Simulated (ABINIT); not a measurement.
# YSb (Fm-3m) in ABINIT: single point with PBEsol

Aim: the single point of YSb with PBEsol.

All numbers are computed with ABINIT 10.8.3 (patched build); they aren't measurements. Logs are shortened: lines on timing, memory, paths and dates and some standing lists are left out, and cuts for length are marked. The log counts tension as positive stress, the text compression.

**1. The structure**

Symmetry: Fm-3m, No. 225, cubic system. The conventional cell has a = 6.190 Å, b = 6.190 Å, c = 6.190 Å, α = 90.00°, β = 90.00°, γ = 90.00°. Around Sb (site symmetry m-3m) lie 6 Y at 3.10 Å. Y (site symmetry m-3m) has 6 Sb at 3.10 Å as nearest neighbours.

**2. Single point, PBEsol**

The input, run.abi:

```
# Pseudopotentials
pp_dirpath "./"
pseudos "Sb.GGA_PBE-JTH.xml, Y.GGA_PBE-JTH.xml"

# Structure
acell 8.2713141937 8.2713141937 8.2713141937
rprim
     0.0000000000     0.7071067812     0.7071067812
     0.7071067812     0.0000000000     0.7071067812
     0.7071067812     0.7071067812     0.0000000000
ntypat 2
znucl 51 39
natom 2
typat 1 2
xred
     0.0000000000     0.0000000000     0.0000000000
     0.5000000000     0.5000000000     0.5000000000

# Plane-wave basis
ecut 15.0
pawecutdg 30.0

# k points
kptopt 1
ngkpt 5 5 5
nshiftk 1
shiftk 0.0 0.0 0.0

# Exchange and correlation
ixc -116133

# Bands and occupations
nband 17
occopt 3
tsmear 0.05 eV

# SCF cycle
nstep 100
tolvrs 1.0e-9

# Output
iomode 3
prtwf 0
prteig 0
prtebands 0
prtden 1
prtvha 1
prtvclmb 1
prtpot 1
```

Potentials or basis: JTH PAW PBE v2.0.

Command:

```
$ abinit run.abi > log 2>&1
```

run.abo:

```text
.Version 10.8.3 of ABINIT
 Symmetries : space group Fm -3 m (#225); Bravais cF (face-center cubic)
================================================================================
 Values of the parameters that define the memory need of the present run
     intxc =       0    ionmov =       0      iscf =      17    lmnmax =      18
     lnmax =       6     mgfft =      30  mpssoang =       3    mqgrid =    3001
     natom =       2  nloc_mem =       2    nspden =       1   nspinor =       1
    nsppol =       1      nsym =      48    n1xccc =       1    ntypat =       2
    occopt =       3   xclevel =       2
       mpw =        1122          nfft =       27000          nkpt =          10
 PAW method is used; the additional fine FFT grid is defined by:
   mgfftf=        45    nfftf =     91125
================================================================================
================================================================================

--------------------------------------------------------------------------------
------------- Echo of variables that govern the present computation ------------
--------------------------------------------------------------------------------
 -outvars: echo values of preprocessed input variables --------
            acell      8.2713141937E+00  8.2713141937E+00  8.2713141937E+00 Bohr
              amu      1.21753000E+02  8.89058500E+01
             ecut      1.50000000E+01 Hartree
              ixc     -116133
         kptrlatt        5    0    0      0    5    0      0    0    5
          kptrlen      4.13565710E+01
            natom           2
            nband          17
            ngfft          30      30      30
          ngfftdg          45      45      45
             nkpt          10
            nstep         100
             nsym          48
           ntypat           2
           occopt           3
        pawecutdg      3.00000000E+01 Hartree
         pawxcdev           0
        prtebands           0
           prteig           0
           prtpot           1
         prtvclmb           1
           prtvha           1
            prtwf           0
            rprim      0.0000000000E+00  7.0710678120E-01  7.0710678120E-01
                       7.0710678120E-01  0.0000000000E+00  7.0710678120E-01
                       7.0710678120E-01  7.0710678120E-01  0.0000000000E+00
          spgroup         225
           tolvrs      1.00000000E-09
           tsmear      1.83746611E-03 Hartree
            typat      1  2
           useylm           1
           xangst      0.0000000000E+00  0.0000000000E+00  0.0000000000E+00
                       3.0949999979E+00  3.0949999979E+00  3.0949999979E+00
            xcart      0.0000000000E+00  0.0000000000E+00  0.0000000000E+00
                       5.8487023558E+00  5.8487023558E+00  5.8487023558E+00
             xred      0.0000000000E+00  0.0000000000E+00  0.0000000000E+00
                       5.0000000000E-01  5.0000000000E-01  5.0000000000E-01
            znucl       51.00000   39.00000

================================================================================

 chkinp: Checking input parameters for consistency.

================================================================================
== DATASET  1 ==================================================================

--- !DatasetInfo
iteration_state: {dtset: 1, }
dimensions: {natom: 2, nkpt: 10, mband: 17, nsppol: 1, nspinor: 1, nspden: 1, mpw: 1122, }
cutoff_energies: {ecut:  15.0, pawecutdg:  30.0, }
electrons: {nelect:   2.60000000E+01, charge:   0.00000000E+00, occopt:   3.00000000E+00, tsmear:   1.83746611E-03, }
meta: {optdriver: 0, ionmov: 0, optcell: 0, iscf: 17, paral_kgb: 0, }
...

 Real(R)+Recip(G) space primitive vectors, cartesian coordinates (Bohr,Bohr^-1):
 R(1)=  0.0000000  5.8487024  5.8487024  G(1)= -0.0854890  0.0854890  0.0854890
 R(2)=  5.8487024  0.0000000  5.8487024  G(2)=  0.0854890 -0.0854890  0.0854890
 R(3)=  5.8487024  5.8487024  0.0000000  G(3)=  0.0854890  0.0854890 -0.0854890
 Unit cell volume ucvol=  4.0013686E+02 bohr^3
 Angles (23,13,12)=  6.00000000E+01  6.00000000E+01  6.00000000E+01 degrees

 Coarse grid specifications (used for wave-functions):

 getcut: wavevector=  0.0000  0.0000  0.0000  ngfft=  30  30  30
         ecut(hartree)=     15.000   => boxcut(ratio)=   2.08266

 Fine grid specifications (used for densities):

 getcut: wavevector=  0.0000  0.0000  0.0000  ngfft=  45  45  45
         ecut(hartree)=     30.000   => boxcut(ratio)=   2.15751

--- Pseudopotential description ------------------------------------------------
- pspini: atom type   1  psp file is ./Sb.GGA_PBE-JTH.xml
 Pseudopotential format is: paw10
 basis_size (lnmax)=  6 (lmn_size= 18), orbitals=   0   0   1   1   2   2
 Spheres core radius: rc_sph= 2.40089151
 Shapefunction is BESSEL type: shapef(r,l)=aa(1,l)*jl(q(1,l)*r)+aa(2,l)*jl(q(2,l)*r)
 Radius for shape functions =  2.00542650
 Compensation charge density is not taken into account in XC energy/potential

- pspini: atom type   2  psp file is ./Y.GGA_PBE-JTH.xml
 Pseudopotential format is: paw10
 basis_size (lnmax)=  6 (lmn_size= 18), orbitals=   0   0   1   1   2   2
 Spheres core radius: rc_sph= 2.22006614
 Shapefunction is BESSEL type: shapef(r,l)=aa(1,l)*jl(q(1,l)*r)+aa(2,l)*jl(q(2,l)*r)
 Radius for shape functions =  1.86063522
 Compensation charge density is not taken into account in XC energy/potential

   1.05735401E+03                                ecore*ucvol(ha*bohr**3)
--------------------------------------------------------------------------------

[... 7 lines left out ...]

     iter   Etot(hartree)      deltaE(h)  residm     nres2
 ETOT  1  -120.88113151815    -1.209E+02 5.513E-01 3.908E+00
 ETOT  2  -121.40904881730    -5.279E-01 1.461E-02 1.830E+00
 ETOT  3  -121.40404742299     5.001E-03 5.021E-03 5.813E-01
 ETOT  4  -121.40293685875     1.111E-03 1.642E-03 3.163E-02
 ETOT  5  -121.40283711287     9.975E-05 3.707E-03 2.835E-03
 ETOT  6  -121.40283959594    -2.483E-06 1.958E-04 1.873E-04
 ETOT  7  -121.40283924480     3.511E-07 4.422E-04 2.272E-06
 ETOT  8  -121.40283925734    -1.255E-08 9.497E-05 1.298E-06
 ETOT  9  -121.40283925596     1.382E-09 6.725E-05 4.931E-08
 ETOT 10  -121.40283925608    -1.227E-10 4.648E-05 1.436E-08
 ETOT 11  -121.40283925610    -1.327E-11 3.591E-05 4.729E-10

 At SCF step   11       nres2   =  4.73E-10 < tolvrs=  1.00E-09 =>converged.

 Cartesian components of stress tensor (hartree/bohr^3)
  sigma(1 1)=  7.73105131E-05  sigma(3 2)=  0.00000000E+00
  sigma(2 2)=  7.73105131E-05  sigma(3 1)=  0.00000000E+00
  sigma(3 3)=  7.73105131E-05  sigma(2 1)=  0.00000000E+00

--- !ResultsGS
iteration_state: {dtset: 1, }
comment   : Summary of ground state results
lattice_vectors:
- [  0.0000000,   5.8487024,   5.8487024, ]
- [  5.8487024,   0.0000000,   5.8487024, ]
- [  5.8487024,   5.8487024,   0.0000000, ]
lattice_lengths: [   8.27131,    8.27131,    8.27131, ]
lattice_angles: [ 60.000,  60.000,  60.000, ] # degrees, (23, 13, 12)
lattice_volume:   4.0013686E+02
convergence: {deltae: -1.327E-11, res2:  4.729E-10, residm:  3.591E-05, diffor: null, }
etotal    :  -1.21402839E+02
entropy   :   0.00000000E+00
fermie    :   2.56348458E-01
cartesian_stress_tensor: # hartree/bohr^3
- [  7.73105131E-05,   0.00000000E+00,   0.00000000E+00, ]
- [  0.00000000E+00,   7.73105131E-05,   0.00000000E+00, ]
- [  0.00000000E+00,   0.00000000E+00,   7.73105131E-05, ]
pressure_GPa:  -2.2746E+00
xred      :
- [  0.0000E+00,   0.0000E+00,   0.0000E+00, Sb]
- [  5.0000E-01,   5.0000E-01,   5.0000E-01,  Y]
cartesian_forces: # hartree/bohr
- [ -0.00000000E+00,  -0.00000000E+00,  -0.00000000E+00, ]
- [ -0.00000000E+00,  -0.00000000E+00,  -0.00000000E+00, ]
force_length_stats: {min:   0.00000000E+00, max:   0.00000000E+00, mean:   0.00000000E+00, }
...

 Integrated electronic density in atomic spheres:
 ------------------------------------------------
 Atom  Sphere_radius  Integrated_density
    1        2.40089         12.59705649
    2        2.22007          8.02253552

================================================================================

 ----iterations are completed or convergence reached----

 Mean square residual over all n,k,spin=   48.290E-08; max=  35.911E-06
 reduced coordinates (array xred) for    2 atoms
       0.000000000000      0.000000000000      0.000000000000
       0.500000000000      0.500000000000      0.500000000000
 rms dE/dt=  0.0000E+00; max dE/dt=  0.0000E+00; dE/dt below (all hartree)
    1       0.000000000000      0.000000000000      0.000000000000
    2       0.000000000000      0.000000000000      0.000000000000

 cartesian coordinates (angstrom) at end:
    1      0.00000000000000     0.00000000000000     0.00000000000000
    2      3.09499999794494     3.09499999794494     3.09499999794494

 cartesian forces (hartree/bohr) at end:
    1     -0.00000000000000    -0.00000000000000    -0.00000000000000
    2     -0.00000000000000    -0.00000000000000    -0.00000000000000
 frms,max,avg= 0.0000000E+00 0.0000000E+00   0.000E+00  0.000E+00  0.000E+00 h/b

 cartesian forces (eV/Angstrom) at end:
    1     -0.00000000000000    -0.00000000000000    -0.00000000000000
    2     -0.00000000000000    -0.00000000000000    -0.00000000000000
 frms,max,avg= 0.0000000E+00 0.0000000E+00   0.000E+00  0.000E+00  0.000E+00 e/A
 length scales=  8.271314193700  8.271314193700  8.271314193700 bohr
              =  4.376990972555  4.376990972555  4.376990972555 angstroms
 Fermi (or HOMO) energy (hartree) =   0.25635   Average Vxc (hartree)=  -0.35681
 Eigenvalues (hartree) for nkpt=  10  k points:
 kpt#   1, nband= 17, wtk=  0.00800, kpt=  0.0000  0.0000  0.0000 (reduced coord)
  -1.30549   -0.75854   -0.75854   -0.75744   -0.75744   -0.75744   -0.56987   -0.56987
  -0.56987   -0.09555    0.29399    0.29399    0.29399    0.30680    0.30680    0.30680
   0.32959
      occupation numbers for kpt#   1
   2.00000    2.00000    2.00000    2.00000    2.00000    2.00000    2.00000    2.00000
   2.00000    2.00000    0.00000    0.00000    0.00000    0.00000    0.00000    0.00000
   0.00000
 prteigrs : prtvol=0 or 1, do not print more k-points.

--- !EnergyTerms
iteration_state     : {dtset: 1, }
comment             : Components of total free energy in Hartree
kinetic             :  1.49592873939254E+01
hartree             :  3.13299299572574E+01
xc                  : -1.02970561251778E+01
Ewald energy        : -8.31797384813448E+01
psp_core            :  2.64248092423460E+00
local_psp           : -1.02644077145376E+02
PAW spherical_terms :  2.57865696094700E+01
internal            : -1.21402603867011E+02
'-kT*entropy'       : -2.35595743897008E-04
total_energy        : -1.21402839462755E+02
total_energy_eV     : -3.30353955597986E+03
...

--- !EnergyTermsDC
iteration_state     : {dtset: 1, }
comment             : '"Double-counting" decomposition of free energy'
band_energy         : -1.25706183488346E+01
Ewald energy        : -8.31797384813448E+01
psp_core            :  2.64248092423460E+00
xc_dc               : -3.13958124456006E+01
PAW spherical_terms :  3.10108469119124E+00
internal            : -1.21402603660354E+02
'-kT*entropy'       : -2.35595743897008E-04
total_energy_dc     : -1.21402839256098E+02
total_energy_dc_eV  : -3.30353955035643E+03
...

--- !EnergyTermsWithPAWCore
iteration_state     : {dtset: 1, }
comment             : 'Components of total free energy, including PAW core contributions'
Total energy        : -9.86228812953868E+03
Total energy DC     : -9.86228812933203E+03
Total energy (eV)   : -2.68366531562031E+05
Total energy DC (eV): -2.68366531556407E+05
...

 Cartesian components of stress tensor (hartree/bohr^3)
  sigma(1 1)=  7.73105131E-05  sigma(3 2)=  0.00000000E+00
  sigma(2 2)=  7.73105131E-05  sigma(3 1)=  0.00000000E+00
  sigma(3 3)=  7.73105131E-05  sigma(2 1)=  0.00000000E+00

-Cartesian components of stress tensor (GPa)         [Pressure= -2.2746E+00 GPa]
- sigma(1 1)=  2.27455382E+00  sigma(3 2)=  0.00000000E+00
- sigma(2 2)=  2.27455382E+00  sigma(3 1)=  0.00000000E+00
- sigma(3 3)=  2.27455382E+00  sigma(2 1)=  0.00000000E+00

== END DATASET(S) ==============================================================
================================================================================

 -outvars: echo values of variables after computation  --------
            acell      8.2713141937E+00  8.2713141937E+00  8.2713141937E+00 Bohr
           etotal     -1.2140283926E+02
            fcart     -0.0000000000E+00 -0.0000000000E+00 -0.0000000000E+00
                      -0.0000000000E+00 -0.0000000000E+00 -0.0000000000E+00
            rprim      0.0000000000E+00  7.0710678120E-01  7.0710678120E-01
                       7.0710678120E-01  0.0000000000E+00  7.0710678120E-01
                       7.0710678120E-01  7.0710678120E-01  0.0000000000E+00
           strten      7.7310513119E-05  7.7310513119E-05  7.7310513119E-05
                       0.0000000000E+00  0.0000000000E+00  0.0000000000E+00
           xangst      0.0000000000E+00  0.0000000000E+00  0.0000000000E+00
                       3.0949999979E+00  3.0949999979E+00  3.0949999979E+00
             xred      0.0000000000E+00  0.0000000000E+00  0.0000000000E+00
                       5.0000000000E-01  5.0000000000E-01  5.0000000000E-01
 Calculation completed.
```

Wall time 14 s (1 thread of Arm Neoverse V1, shared host); peak memory 0.11 GiB.

Results:

```
Free energy                                           : -3303.5396 eV
Band gap on the k mesh                                : none (metal or under the smearing width)
Valence electrons inside the program's atomic spheres : Sb 12.60; Y 8.02
```

Levels at points of the mesh, in eV from the Fermi level:
```csv
k point,band 9,band 10,band 11,band 12,band 13,band 14,band 15,band 16,band 17
"(0.00, 0.00, 0.00)",-22.48,-9.58,1.02,1.02,1.02,1.37,1.37,1.37,1.99
```

Caveat: the cutoff is too short for stress, so the log's stress isn't used; the PAW data sets were made with another functional, which shifts forces and pressure a little. Spin-orbit coupling is left out, which matters for the levels of Sb.
